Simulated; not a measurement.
Runs of the program on MnRh. The structure is tetragonal, space group P4/mmm (No. 123). The conventional cell has a = 2.779 Å, b = 2.779 Å, c = 3.560 Å, α = 90.00°, β = 90.00°, γ = 90.00°. Rh (site symmetry 4/mmm) is surrounded by 8 Mn at 2.65 Å and 4 Rh at 2.78 Å. Around Mn (site symmetry 4/mmm) lie 8 Rh at 2.65 Å and 4 Mn at 2.78 Å.

```tsv
level	pressure (GPa)	moment (μB)
RPBE	5.4	3.41
BLYP	7.5	(b)
PBEsol	-9.4	3.24
LDA	(c)	(a)
PBE	-0.4	3.29
```

Alike in all rows: task band structure; potentials or basis all-electron LAPW, scalar-relativistic; spin collinear, ferromagnetic start; cell as given; k mesh 7 × 7 × 6; cutoff (eV) 273; smearing fermi-dirac 0.05 eV; basis error allowed 0.001 eV/atom.

Question: Estimate the missing entries.

Answer: (a) 3.04; (b) 3.19; (c) -17.6.

Caveats: the k mesh is thin for a metal, which can move the energy by tens of meV per atom.

Time and hardware: 5 timed runs behind this (inputs of 2 atoms) took 44 to 98 s of wall time each (median 50 s), on 2 threads of AMD EPYC (Zen 3). The hosts were shared, and the program was a development build.
